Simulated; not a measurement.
**Sensitivity of the gradients in YN with Be replacing Y to the input**

This input was run with an electronic-structure code:

```yaml
crystal:
  lattice:
    - [0.0, 7.3450843632, 7.3450843632]
    - [7.3450843632, 0.0, 7.3450843632]
    - [7.3450843632, 7.3450843632, 0.0]
  atoms:
    - { symbol: Be, position: [0.0, 0.0, 0.0] }
    - { symbol: "Y", position: [0.0, 0.0, 0.3333333333] }
    - { symbol: "Y", position: [0.0, 0.0, 0.6666666667] }
    - { symbol: "Y", position: [0.0, 0.3333333333, 0.0] }
    - { symbol: "Y", position: [0.0, 0.3333333333, 0.3333333333] }
    - { symbol: "Y", position: [0.0, 0.3333333333, 0.6666666667] }
    - { symbol: "Y", position: [0.0, 0.6666666667, 0.0] }
    - { symbol: "Y", position: [0.0, 0.6666666667, 0.3333333333] }
    - { symbol: "Y", position: [0.0, 0.6666666667, 0.6666666667] }
    - { symbol: "Y", position: [0.3333333333, 0.0, 0.0] }
    - { symbol: "Y", position: [0.3333333333, 0.0, 0.3333333333] }
    - { symbol: "Y", position: [0.3333333333, 0.0, 0.6666666667] }
    - { symbol: "Y", position: [0.3333333333, 0.3333333333, 0.0] }
    - { symbol: "Y", position: [0.3333333333, 0.3333333333, 0.3333333333] }
    - { symbol: "Y", position: [0.3333333333, 0.3333333333, 0.6666666667] }
    - { symbol: "Y", position: [0.3333333333, 0.6666666667, 0.0] }
    - { symbol: "Y", position: [0.3333333333, 0.6666666667, 0.3333333333] }
    - { symbol: "Y", position: [0.3333333333, 0.6666666667, 0.6666666667] }
    - { symbol: "Y", position: [0.6666666667, 0.0, 0.0] }
    - { symbol: "Y", position: [0.6666666667, 0.0, 0.3333333333] }
    - { symbol: "Y", position: [0.6666666667, 0.0, 0.6666666667] }
    - { symbol: "Y", position: [0.6666666667, 0.3333333333, 0.0] }
    - { symbol: "Y", position: [0.6666666667, 0.3333333333, 0.3333333333] }
    - { symbol: "Y", position: [0.6666666667, 0.3333333333, 0.6666666667] }
    - { symbol: "Y", position: [0.6666666667, 0.6666666667, 0.0] }
    - { symbol: "Y", position: [0.6666666667, 0.6666666667, 0.3333333333] }
    - { symbol: "Y", position: [0.6666666667, 0.6666666667, 0.6666666667] }
    - { symbol: "N", position: [0.1666666667, 0.1666666667, 0.1666666667] }
    - { symbol: "N", position: [0.1666666667, 0.1666666667, 0.5] }
    - { symbol: "N", position: [0.1666666667, 0.1666666667, 0.8333333333] }
    - { symbol: "N", position: [0.1666666667, 0.5, 0.1666666667] }
    - { symbol: "N", position: [0.1666666667, 0.5, 0.5] }
    - { symbol: "N", position: [0.1666666667, 0.5, 0.8333333333] }
    - { symbol: "N", position: [0.1666666667, 0.8333333333, 0.1666666667] }
    - { symbol: "N", position: [0.1666666667, 0.8333333333, 0.5] }
    - { symbol: "N", position: [0.1666666667, 0.8333333333, 0.8333333333] }
    - { symbol: "N", position: [0.5, 0.1666666667, 0.1666666667] }
    - { symbol: "N", position: [0.5, 0.1666666667, 0.5] }
    - { symbol: "N", position: [0.5, 0.1666666667, 0.8333333333] }
    - { symbol: "N", position: [0.5, 0.5, 0.1666666667] }
    - { symbol: "N", position: [0.5, 0.5, 0.5] }
    - { symbol: "N", position: [0.5, 0.5, 0.8333333333] }
    - { symbol: "N", position: [0.5, 0.8333333333, 0.1666666667] }
    - { symbol: "N", position: [0.5, 0.8333333333, 0.5] }
    - { symbol: "N", position: [0.5, 0.8333333333, 0.8333333333] }
    - { symbol: "N", position: [0.8333333333, 0.1666666667, 0.1666666667] }
    - { symbol: "N", position: [0.8333333333, 0.1666666667, 0.5] }
    - { symbol: "N", position: [0.8333333333, 0.1666666667, 0.8333333333] }
    - { symbol: "N", position: [0.8333333333, 0.5, 0.1666666667] }
    - { symbol: "N", position: [0.8333333333, 0.5, 0.5] }
    - { symbol: "N", position: [0.8333333333, 0.5, 0.8333333333] }
    - { symbol: "N", position: [0.8333333333, 0.8333333333, 0.1666666667] }
    - { symbol: "N", position: [0.8333333333, 0.8333333333, 0.5] }
    - { symbol: "N", position: [0.8333333333, 0.8333333333, 0.8333333333] }
total_charge: -1
kpoints:
  mp_grid: { grid: [2, 2, 2] }
scf:
  occupations: { method: fermi_dirac, width: 0.01 }
hamiltonian:
  xc: r2scan
  pseudopotentials: { kind: paw }
output:
  forces: true
  stress: true
  populations: true
  efg:
    quadrupole_moments_barn: { Be: 0.05288, "N": 0.02044 }
    contact_densities: true
  write_density: true
  write_potential: true
  elf: true
  volumetric_format: npy
```

It converged. Of its output the block on the nuclei alone is shown, without the SCF iterations, energies, forces and stress (one atom of each set):

```
--- PAW observables at the nuclei: V_zz in 10²¹ V/m², potentials from the cell's mean, atoms counted from 1 ---
  atom   1  Be V_zz =    -0.000000   η = 0.0000   by run symmetry: forbidden   C_q = -0.0000 MHz
            electrostatic potential = -243.696015 V   contact ρ = 236.779560 e/Å³
  atom   2  Y  V_zz =    +0.517225   η = 0.2919   by run symmetry: allowed
            electrostatic potential = -5718.471174 V   contact ρ = 443559.526212 e/Å³
  atom   5  Y  V_zz =    -0.020158   η = 0.0000   by run symmetry: allowed
            electrostatic potential = -5718.367425 V   contact ρ = 443559.452620 e/Å³
  atom  15  Y  V_zz =    +0.320813   η = 0.0000   by run symmetry: allowed
            electrostatic potential = -5718.410177 V   contact ρ = 443559.448004 e/Å³
  atom  28  N  V_zz =    -0.163851   η = 0.0000   by run symmetry: allowed   C_q = -0.0810 MHz
            electrostatic potential = -520.177373 V   contact ρ = 1411.733874 e/Å³
  atom  30  N  V_zz =    +2.044951   η = 0.0000   by run symmetry: allowed   C_q = +1.0107 MHz
            electrostatic potential = -520.309450 V   contact ρ = 1412.171029 e/Å³
  atom  32  N  V_zz =    -0.243025   η = 0.0440   by run symmetry: allowed   C_q = -0.1201 MHz
            electrostatic potential = -520.174280 V   contact ρ = 1411.738386 e/Å³
  atom  41  N  V_zz =    -0.000000   η = 0.0000   by run symmetry: forbidden   C_q = -0.0000 MHz
            electrostatic potential = -520.147340 V   contact ρ = 1411.747428 e/Å³
```

Q: Can these gradients be trusted, and how do they compare with a run on standard settings?

A: As results of these settings, within the limits told below. Against the standard input the change is `hamiltonian.xc`: pbe → r2scan. A site carries the number of its first atom; V_zz in 10²¹ V/m².

```json
{"site": "Be", "V_zz standard": "0.00", "η standard": "–", "V_zz here": "0.00", "η here": "–"}
{"site": "Y2", "V_zz standard": "0.47", "η standard": "0.56", "V_zz here": "0.52", "η here": "0.29"}
{"site": "Y5", "V_zz standard": "<0.005", "η standard": "–", "V_zz here": "-0.020", "η here": "0.00"}
{"site": "Y15", "V_zz standard": "0.37", "η standard": "0.00", "V_zz here": "0.32", "η here": "0.00"}
{"site": "N28", "V_zz standard": "-0.16", "η standard": "0.00", "V_zz here": "-0.16", "η here": "0.00"}
{"site": "N30", "V_zz standard": "1.95", "η standard": "0.00", "V_zz here": "2.04", "η here": "0.00"}
{"site": "N32", "V_zz standard": "-0.25", "η standard": "0.07", "V_zz here": "-0.24", "η here": "0.04"}
```

The largest change of V_zz is on N30, from 1.95 to 2.04. In per cent, |V_zz| changes by +5 on N (all sites that start above 0.5). Where |V_zz| stays above 0.1, η moves most on Y2, from 0.56 to 0.29. Other sites without a gradient aren't listed. The cutoff that the program takes moves with it, from 420 to 500 eV. SCF iterations: 9 and 9.

On the reference run: The defect repeats with the cell of 54 atoms, so it feels its images: sites between two images don't show the values beside a lone defect, and zeros or small values of η there can come from the images' arrangement. A uniform background compensates the cell's charge. Without spin–orbit coupling (the program notes it for Y) the gradients can shift by some per cent, and by up to a factor of two, as the program warns. With a gap of 0.3 eV on this mesh, small gradients can still move by 0.1 × 10²¹ V/m² or more as the k-mesh gets denser. The neighbours have not yet relaxed around the defect (largest force 0.97 eV/Å), so a real crystal will differ.

Cost: of two timed runs behind this (inputs of 54 atoms), the shorter took 77 s of wall time and the longer 2.6 min, on one thread of Arm Neoverse V2. Launch command: `dft run input.yaml --threads 1 --pin off --max-ram 3072MiB --backend cpu --events-out ev --progress --plain --runs-dir out`. The hosts were shared with other jobs. The program was a development build.
